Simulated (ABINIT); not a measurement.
# ScS (Fm-3m) in ABINIT: notebook

One crystal, ScS, is run at these levels: PBE, PBEsol; tasks: single point.

Everything below comes from runs of ABINIT 10.8.3 (patched build). Logs are shortened: lines on timing, memory, paths and dates and some standing lists are left out, and cuts for length are marked. The log counts tension as positive stress, the text compression.

### Step 1. The crystal as given

Symmetry: Fm-3m, No. 225, cubic system. Conventional cell: a = 5.166 Å, b = 5.166 Å, c = 5.166 Å, α = 90.00°, β = 90.00°, γ = 90.00°. Sc (site symmetry m-3m) has 6 S at 2.58 Å as nearest neighbours. Around S (site symmetry m-3m) lie 6 Sc at 2.58 Å.

### Step 2. Single point, PBE

Input file run.abi:

```
# Pseudopotentials
pp_dirpath "./"
pseudos "Sc.GGA_PBE-JTH.xml, S.GGA_PBE-JTH.xml"

# Structure
acell 3*1.0
rprim
     0.0000000000     4.8811625799     4.8811625799
     4.8811625799     0.0000000000     4.8811625799
     4.8811625799     4.8811625799     0.0000000000
ntypat 2
znucl 21 16
natom 2
typat 1 2
xred
     0.5000000000     0.5000000000     0.5000000000
     0.0000000000     0.0000000000     0.0000000000

# Plane-wave basis
ecut 20.0
pawecutdg 40.0

# k points
kptopt 1
ngkpt 4 4 4
nshiftk 1
shiftk 0.0 0.0 0.0

# Exchange and correlation
ixc 11

# Bands and occupations
nband 13
occopt 3
tsmear 0.00183747

# SCF cycle
nstep 100
tolvrs 1.0e-9

# Output
iomode 3
prtwf 0
prtden 0
prteig 0
prtebands 0
enunit 2
prtvol 2
```

Potentials or basis: JTH PAW PBE v2.0.

Started as:

```
abinit run.abi > log 2>&1
```

run.abo:

```text
.Version 10.8.3 of ABINIT
 Symmetries : space group Fm -3 m (#225); Bravais cF (face-center cubic)
================================================================================
 Values of the parameters that define the memory need of the present run
     intxc =       0    ionmov =       0      iscf =      17    lmnmax =      18
     lnmax =       6     mgfft =      30  mpssoang =       3    mqgrid =    3001
     natom =       2  nloc_mem =       2    nspden =       1   nspinor =       1
    nsppol =       1      nsym =      48    n1xccc =       1    ntypat =       2
    occopt =       3   xclevel =       2
       mpw =        1003          nfft =       27000          nkpt =           8
 PAW method is used; the additional fine FFT grid is defined by:
   mgfftf=        40    nfftf =     64000
================================================================================
================================================================================

--------------------------------------------------------------------------------
------------- Echo of variables that govern the present computation ------------
--------------------------------------------------------------------------------
 -outvars: echo values of preprocessed input variables --------
            acell      1.0000000000E+00  1.0000000000E+00  1.0000000000E+00 Bohr
              amu      4.49559100E+01  3.20660000E+01
             ecut      2.00000000E+01 Hartree
           enunit           2
              ixc          11
         kptrlatt        4    0    0      0    4    0      0    0    4
          kptrlen      2.76120253E+01
            natom           2
            nband          13
            ngfft          30      30      30
          ngfftdg          40      40      40
             nkpt           8
            nstep         100
             nsym          48
           ntypat           2
           occopt           3
        pawecutdg      4.00000000E+01 Hartree
         pawxcdev           0
           prtden           0
        prtebands           0
           prteig           0
           prtvol           2
            prtwf           0
            rprim      0.0000000000E+00  4.8811625799E+00  4.8811625799E+00
                       4.8811625799E+00  0.0000000000E+00  4.8811625799E+00
                       4.8811625799E+00  4.8811625799E+00  0.0000000000E+00
          spgroup         225
           tolvrs      1.00000000E-09
           tsmear      1.83747000E-03 Hartree
            typat      1  2
           useylm           1
           xangst      2.5829999982E+00  2.5829999982E+00  2.5829999982E+00
                       0.0000000000E+00  0.0000000000E+00  0.0000000000E+00
            xcart      4.8811625799E+00  4.8811625799E+00  4.8811625799E+00
                       0.0000000000E+00  0.0000000000E+00  0.0000000000E+00
             xred      5.0000000000E-01  5.0000000000E-01  5.0000000000E-01
                       0.0000000000E+00  0.0000000000E+00  0.0000000000E+00
            znucl       21.00000   16.00000

================================================================================

 chkinp: Checking input parameters for consistency.

================================================================================
== DATASET  1 ==================================================================

--- !DatasetInfo
iteration_state: {dtset: 1, }
dimensions: {natom: 2, nkpt: 8, mband: 13, nsppol: 1, nspinor: 1, nspden: 1, mpw: 1003, }
cutoff_energies: {ecut:  20.0, pawecutdg:  40.0, }
electrons: {nelect:   1.70000000E+01, charge:   0.00000000E+00, occopt:   3.00000000E+00, tsmear:   1.83747000E-03, }
meta: {optdriver: 0, ionmov: 0, optcell: 0, iscf: 17, paral_kgb: 0, }
...

 Exchange-correlation functional for the present dataset will be:
  GGA: Perdew-Burke-Ernzerhof functional - ixc=11
  J.P.Perdew, K.Burke, M.Ernzerhof, PRL 77, 3865 (1996)

 Real(R)+Recip(G) space primitive vectors, cartesian coordinates (Bohr,Bohr^-1):
 R(1)=  0.0000000  4.8811626  4.8811626  G(1)= -0.1024346  0.1024346  0.1024346
 R(2)=  4.8811626  0.0000000  4.8811626  G(2)=  0.1024346 -0.1024346  0.1024346
 R(3)=  4.8811626  4.8811626  0.0000000  G(3)=  0.1024346  0.1024346 -0.1024346
 Unit cell volume ucvol=  2.3259470E+02 bohr^3
 Angles (23,13,12)=  6.00000000E+01  6.00000000E+01  6.00000000E+01 degrees

 Coarse grid specifications (used for wave-functions):

 getcut: wavevector=  0.0000  0.0000  0.0000  ngfft=  30  30  30
         ecut(hartree)=     20.000   => boxcut(ratio)=   2.16115

 Fine grid specifications (used for densities):

 getcut: wavevector=  0.0000  0.0000  0.0000  ngfft=  40  40  40
         ecut(hartree)=     40.000   => boxcut(ratio)=   2.03529

--- Pseudopotential description ------------------------------------------------
- pspini: atom type   1  psp file is ./Sc.GGA_PBE-JTH.xml
 Pseudopotential format is: paw10
 basis_size (lnmax)=  6 (lmn_size= 18), orbitals=   0   0   1   1   2   2
 Spheres core radius: rc_sph= 2.41050872
 Shapefunction is BESSEL type: shapef(r,l)=aa(1,l)*jl(q(1,l)*r)+aa(2,l)*jl(q(2,l)*r)
 Radius for shape functions =  2.10063212
[... 99 lines left out ...]
  1.47E-14 9.86E-14 1.80E-13 1.80E-13 5.97E-06
   0.5000  0.5000  0.0000    1  9.52011E-07 kpt; spin; max resid(k); each band:
  9.83E-13 1.22E-13 7.41E-14 7.63E-14 1.31E-13 2.35E-13 1.41E-13 1.37E-13
  3.03E-14 1.79E-11 3.52E-15 2.34E-07 9.52E-07
  -0.2500  0.5000  0.2500    1  7.66786E-13 kpt; spin; max resid(k); each band:
  2.26E-13 8.65E-14 7.92E-14 4.13E-14 7.67E-13 3.45E-13 7.24E-13 1.91E-13
  7.40E-14 7.08E-14 2.60E-13 1.71E-15 5.81E-14
 reduced coordinates (array xred) for    2 atoms
       0.500000000000      0.500000000000      0.500000000000
       0.000000000000      0.000000000000      0.000000000000
 rms dE/dt=  0.0000E+00; max dE/dt=  0.0000E+00; dE/dt below (all hartree)
    1       0.000000000000      0.000000000000      0.000000000000
    2       0.000000000000      0.000000000000      0.000000000000

 cartesian coordinates (angstrom) at end:
    1      2.58299999824324     2.58299999824324     2.58299999824324
    2      0.00000000000000     0.00000000000000     0.00000000000000

 cartesian forces (hartree/bohr) at end:
[... 6 lines left out ...]
    2     -0.00000000000000    -0.00000000000000    -0.00000000000000
 frms,max,avg= 0.0000000E+00 0.0000000E+00   0.000E+00  0.000E+00  0.000E+00 e/A
 length scales=  1.000000000000  1.000000000000  1.000000000000 bohr
              =  0.529177210544  0.529177210544  0.529177210544 angstroms
 Fermi (or HOMO) energy (hartree) =   0.36695   Average Vxc (hartree)=  -0.39608
 Eigenvalues (hartree) for nkpt=   8  k points:
 kpt#   1, nband= 13, wtk=  0.01563, kpt=  0.0000  0.0000  0.0000 (reduced coord)
  -1.47292   -0.68674   -0.68674   -0.68674   -0.19750    0.26611    0.26611    0.26611
   0.36445    0.36445    0.36445    0.38283    0.38283
      occupation numbers for kpt#   1
   2.00000    2.00000    2.00000    2.00000    2.00000    2.00000    2.00000    2.00000
   1.59143    1.59143    1.59143    0.00035    0.00035
 kpt#   2, nband= 13, wtk=  0.12500, kpt=  0.2500  0.0000  0.0000 (reduced coord)
  -1.47260   -0.69044   -0.68707   -0.68707   -0.17416    0.16844    0.21911    0.21911
   0.38929    0.39671    0.39671    0.46171    0.46171
      occupation numbers for kpt#   2
   2.00000    2.00000    2.00000    2.00000    2.00000    2.00000    2.00000    2.00000
   0.00001    0.00000    0.00000    0.00000    0.00000
 kpt#   3, nband= 13, wtk=  0.06250, kpt=  0.5000  0.0000  0.0000 (reduced coord)
  -1.47228   -0.69403   -0.68739   -0.68739   -0.14482    0.09880    0.19154    0.19154
   0.44136    0.44136    0.45103    0.46249    0.54649
      occupation numbers for kpt#   3
   2.00000    2.00000    2.00000    2.00000    2.00000    2.00000    2.00000    2.00000
[... 16 lines left out ...]
      occupation numbers for kpt#   6
   2.00000    2.00000    2.00000    2.00000    2.00000    2.00000    2.00000    2.00000
   0.00000    0.00000    0.00000    0.00000    0.00000
 kpt#   7, nband= 13, wtk=  0.04688, kpt=  0.5000  0.5000  0.0000 (reduced coord)
  -1.47208   -0.69248   -0.68902   -0.68902   -0.15517    0.14058    0.22029    0.22029
   0.29467    0.41475    0.46118    0.46119    0.47669
      occupation numbers for kpt#   7
   2.00000    2.00000    2.00000    2.00000    2.00000    2.00000    2.00000    2.00000
   2.00000    0.00000    0.00000    0.00000    0.00000
 kpt#   8, nband= 13, wtk=  0.09375, kpt= -0.2500  0.5000  0.2500 (reduced coord)
  -1.47207   -0.69075   -0.69075   -0.68933   -0.14785    0.16345    0.16345    0.17643
   0.40548    0.40548    0.44785    0.46143    0.46284
      occupation numbers for kpt#   8
   2.00000    2.00000    2.00000    2.00000    2.00000    2.00000    2.00000    2.00000
   0.00000    0.00000    0.00000    0.00000    0.00000
 Fermi (or HOMO) energy (eV) =   9.98519   Average Vxc (eV)= -10.77778
 Eigenvalues (   eV  ) for nkpt=   8  k points:
 kpt#   1, nband= 13, wtk=  0.01563, kpt=  0.0000  0.0000  0.0000 (reduced coord)
 -40.08023  -18.68724  -18.68724  -18.68724   -5.37411    7.24111    7.24111    7.24111
   9.91720    9.91720    9.91720   10.41740   10.41740
 kpt#   2, nband= 13, wtk=  0.12500, kpt=  0.2500  0.0000  0.0000 (reduced coord)
 -40.07149  -18.78784  -18.69611  -18.69611   -4.73907    4.58360    5.96233    5.96233
  10.59318   10.79500   10.79500   12.56375   12.56375
 kpt#   3, nband= 13, wtk=  0.06250, kpt=  0.5000  0.0000  0.0000 (reduced coord)
 -40.06273  -18.88547  -18.70493  -18.70493   -3.94063    2.68857    5.21212    5.21212
  12.00999   12.00999   12.27325   12.58495   14.87064
 kpt#   4, nband= 13, wtk=  0.09375, kpt=  0.2500  0.2500  0.0000 (reduced coord)
 -40.06868  -18.77503  -18.71820  -18.71820   -4.66742    4.30148    6.32258    6.32258
   8.83523   10.82937   11.94179   11.94179   12.31262
 kpt#   5, nband= 13, wtk=  0.37500, kpt=  0.5000  0.2500  0.0000 (reduced coord)
 -40.06001  -18.83955  -18.75267  -18.72715   -4.08852    3.58429    4.85250    5.56089
   9.89490   12.18357   12.35558   12.69941   13.38178
 kpt#   6, nband= 13, wtk=  0.18750, kpt= -0.2500  0.2500  0.0000 (reduced coord)
 -40.06284  -18.82640  -18.75726  -18.70510   -4.16082    3.58738    5.01499    5.32731
  11.28058   11.61108   11.80306   12.16336   14.73321
 kpt#   7, nband= 13, wtk=  0.04688, kpt=  0.5000  0.5000  0.0000 (reduced coord)
 -40.05729  -18.84337  -18.74926  -18.74926   -4.22229    3.82534    5.99429    5.99429
   8.01843   11.28586   12.54948   12.54948   12.97127
 kpt#   8, nband= 13, wtk=  0.09375, kpt= -0.2500  0.5000  0.2500 (reduced coord)
 -40.05719  -18.79634  -18.79634  -18.75775   -4.02308    4.44765    4.44765    4.80093
  11.03380   11.03380   12.18668   12.55618   12.59454
 Total charge density [el/Bohr^3]
)     Maximum=    1.5930E+00  at reduced coord.    0.5000    0.5000    0.5000
)Next maximum=    1.5452E+00  at reduced coord.    0.5000    0.5000    0.5250
)     Minimum=   -2.3131E-01  at reduced coord.    0.0000    0.0000    0.0000
)Next minimum=   -2.0368E-01  at reduced coord.    0.0250    0.0000    0.0000
   Integrated=    1.7000E+01

--- !EnergyTerms
iteration_state     : {dtset: 1, }
comment             : Components of total free energy in Hartree
kinetic             :  1.11800739783454E+01
hartree             :  1.15248255990379E+01
xc                  : -6.98514325835773E+00
Ewald energy        : -4.42347531094438E+01
psp_core            :  1.38285871633604E+00
local_psp           : -4.05556831375659E+01
PAW spherical_terms :  1.02017140129071E+01
internal            : -5.74861071987409E+01
'-kT*entropy'       : -6.48387097477702E-04
total_energy        : -5.74867555858383E+01
total_energy_eV     : -1.56429431027455E+03
...

--- !EnergyTermsDC
iteration_state     : {dtset: 1, }
comment             : '"Double-counting" decomposition of free energy'
band_energy         : -5.96350254523967E+00
Ewald energy        : -4.42347531094438E+01
psp_core            :  1.38285871633604E+00
xc_dc               : -1.06207341533742E+01
PAW spherical_terms :  1.95001617703078E+00
internal            : -5.74861149146908E+01
'-kT*entropy'       : -6.48387097477702E-04
total_energy_dc     : -5.74867633017883E+01
total_energy_dc_eV  : -1.56429452023625E+03
...

--- !EnergyTermsWithPAWCore
iteration_state     : {dtset: 1, }
comment             : 'Components of total free energy, including PAW core contributions'
Total energy        : -1.16355838235917E+03
Total energy DC     : -1.16355839007512E+03
Total energy (eV)   : -3.16620365621242E+04
Total energy DC (eV): -3.16620367720859E+04
...

 Cartesian components of stress tensor (hartree/bohr^3)
  sigma(1 1)= -1.09674347E-04  sigma(3 2)=  0.00000000E+00
  sigma(2 2)= -1.09674347E-04  sigma(3 1)=  0.00000000E+00
  sigma(3 3)= -1.09674347E-04  sigma(2 1)=  0.00000000E+00

-Cartesian components of stress tensor (GPa)         [Pressure=  3.2267E+00 GPa]
- sigma(1 1)= -3.22673069E+00  sigma(3 2)=  0.00000000E+00
- sigma(2 2)= -3.22673069E+00  sigma(3 1)=  0.00000000E+00
- sigma(3 3)= -3.22673069E+00  sigma(2 1)=  0.00000000E+00

== END DATASET(S) ==============================================================
================================================================================

 -outvars: echo values of variables after computation  --------
            acell      1.0000000000E+00  1.0000000000E+00  1.0000000000E+00 Bohr
           etotal     -5.7486763302E+01
            fcart     -0.0000000000E+00 -0.0000000000E+00 -0.0000000000E+00
                      -0.0000000000E+00 -0.0000000000E+00 -0.0000000000E+00
            rprim      0.0000000000E+00  4.8811625799E+00  4.8811625799E+00
                       4.8811625799E+00  0.0000000000E+00  4.8811625799E+00
                       4.8811625799E+00  4.8811625799E+00  0.0000000000E+00
           strten     -1.0967434699E-04 -1.0967434699E-04 -1.0967434699E-04
                       0.0000000000E+00  0.0000000000E+00  0.0000000000E+00
           xangst      2.5829999982E+00  2.5829999982E+00  2.5829999982E+00
                       0.0000000000E+00  0.0000000000E+00  0.0000000000E+00
             xred      5.0000000000E-01  5.0000000000E-01  5.0000000000E-01
                       0.0000000000E+00  0.0000000000E+00  0.0000000000E+00
 Calculation completed.
```

Wall time 6.1 s (1 thread of Arm Neoverse V2, shared host); peak memory 0.11 GiB.

What came out:

| Property | Result |
| --- | --- |
| Free energy | -1564.2945 eV |
| Pressure | 3.2 GPa |
| Band gap on the k mesh | none (metal or under the smearing width) |
| Valence electrons inside the program's atomic spheres | Sc 9.26; S 3.66 |

Levels at points of the mesh, in eV from the Fermi level:
| k point | band 5 | band 6 | band 7 | band 8 | band 9 | band 10 | band 11 | band 12 |
| --- | --- | --- | --- | --- | --- | --- | --- | --- |
| (0.00, 0.00, 0.00) | -15.36 | -2.74 | -2.74 | -2.74 | -0.07 | -0.07 | -0.07 | 0.43 |
| (0.50, 0.00, 0.00) | -13.93 | -7.30 | -4.77 | -4.77 | 2.02 | 2.02 | 2.29 | 2.60 |
| (0.50, 0.50, 0.00) | -14.21 | -6.16 | -3.99 | -3.99 | -1.97 | 1.30 | 2.56 | 2.56 |

Caveat: the k mesh is coarse (spacing up to 0.53 Å⁻¹), so the values aren't converged.

### Step 3. Single point, PBE

Input file run.abi:

```
# Pseudopotentials
pp_dirpath "./"
pseudos "Sc.GGA_PBE-JTH.xml, S.GGA_PBE-JTH.xml"

# Structure
acell 6.9030063207 6.9030063207 6.9030063207
rprim
     0.0000000000     0.7071067812     0.7071067812
     0.7071067812     0.0000000000     0.7071067812
     0.7071067812     0.7071067812     0.0000000000
ntypat 2
znucl 21 16
natom 2
typat 1 2
xred
     0.5000000000     0.5000000000     0.5000000000
     0.0000000000     0.0000000000     0.0000000000

# Plane-wave basis
ecut 20.0
pawecutdg 40.0

# k points
kptopt 1
ngkpt 7 7 7
nshiftk 1
shiftk 0.0 0.0 0.0

# Exchange and correlation
ixc 11

# Bands and occupations
nband 13
occopt 3
tsmear 0.05 eV

# SCF cycle
nstep 100
tolvrs 1.0e-9

# Output
iomode 3
prtwf 0
prtden 0
prteig 0
prtebands 0
```

Potentials or basis: JTH PAW PBE v2.0.

Started as:

```
abinit run.abi > log 2>&1
```

Run time: 10 s. Hardware: 1 thread of Arm Neoverse V2, shared host; peak memory 0.11 GiB.

Results (log left out):

```
Free energy                                           : -1564.2911 eV
Pressure                                              : 3.1 GPa
Band gap on the k mesh                                : none (metal or under the smearing width)
Valence electrons inside the program's atomic spheres : Sc 9.26; S 3.66
```

Levels at points of the mesh, in eV from the Fermi level:
| k point | band 6 | band 7 | band 8 | band 9 | band 10 | band 11 | band 12 | band 13 |
| --- | --- | --- | --- | --- | --- | --- | --- | --- |
| (0.00, 0.00, 0.00) | -3.07 | -3.07 | -3.07 | -0.38 | -0.38 | -0.38 | 0.13 | 0.13 |

### Step 4. Single point, PBEsol

Input file run.abi:

```
# Pseudopotentials
pp_dirpath "./"
pseudos "Sc.GGA_PBE-JTH.xml, S.GGA_PBE-JTH.xml"

# Structure
acell 3*1.0 Angstrom
rprim
     0.0000000000     2.5830000000     2.5830000000
     2.5830000000     0.0000000000     2.5830000000
     2.5830000000     2.5830000000     0.0000000000
ntypat 2
znucl 21 16
natom 2
typat 1 2
xcart
     2.5830000000     2.5830000000     2.5830000000
     0.0000000000     0.0000000000     0.0000000000 Angstrom

# Plane-wave basis
ecut 20.0
pawecutdg 40.0

# k points
kptopt 1
ngkpt 4 4 4
nshiftk 1
shiftk 0.0 0.0 0.0

# Exchange and correlation
ixc -116133

# Bands and occupations
nband 13
occopt 3
tsmear 0.05 eV

# SCF cycle
nstep 100
tolvrs 1.0e-9

# Output
iomode 3
prtwf 0
prtden 0
prteig 0
prtebands 0
```

Started as:

```
abinit run.abi > log 2>&1
```

Wall time 9.8 s (1 thread of Arm Neoverse V2, shared host); peak memory 0.12 GiB.

Results (log left out):

* Free energy: -1562.4937 eV
* Pressure: -0.9 GPa
* Band gap on the k mesh: none (metal or under the smearing width)
* Valence electrons inside the program's atomic spheres: Sc 9.26; S 3.64

Levels at points of the mesh, in eV from the Fermi level:
| k point | band 5 | band 6 | band 7 | band 8 | band 9 | band 10 | band 11 | band 12 |
| --- | --- | --- | --- | --- | --- | --- | --- | --- |
| (0.00, 0.00, 0.00) | -15.29 | -2.66 | -2.66 | -2.66 | -0.07 | -0.07 | -0.07 | 0.45 |
| (0.50, 0.00, 0.00) | -13.83 | -7.28 | -4.72 | -4.72 | 2.06 | 2.06 | 2.32 | 2.56 |
| (0.50, 0.50, 0.00) | -14.12 | -6.12 | -3.93 | -3.93 | -1.99 | 1.33 | 2.61 | 2.61 |

Caveat: the k mesh is coarse (spacing up to 0.53 Å⁻¹), so the values aren't converged; the PAW data sets were made with another functional, which shifts forces and pressure a little.

### Step 5. The reference run

An earlier run on the cell as given: functional PBE; potentials or basis JTH PAW PBE v2.0; cutoff 544 eV; k mesh 9 × 9 × 9; occupations fermi-dirac, width 0.05 eV; no spin polarisation.

- Pressure: 3.0 GPa
- Band gap on the k mesh: none (metal or under the smearing width)
- Valence electrons inside the program's atomic spheres: Sc 9.26; S 3.66

### Step 6. Overview

```tsv
level	k mesh	mesh quality	gap on the mesh (eV)	pressure (GPa)
PBE	4 × 4 × 4	coarse	none	3.2
PBE	7 × 7 × 7	not flagged	none	3.1
PBEsol	4 × 4 × 4	coarse	none	-0.9
PBE	9 × 9 × 9	not flagged	none	3.0
```

Alike in all rows: task single point; potentials or basis JTH PAW PBE v2.0; no spin polarisation; cell as given; cutoff (eV) 544; smearing fermi-dirac 0.05 eV.

Caveats: some runs use coarse meshes; the PAW data sets were made with another functional, which shifts forces and pressure a little (some runs).

Absolute energies hang on the potentials; compare differences alone.
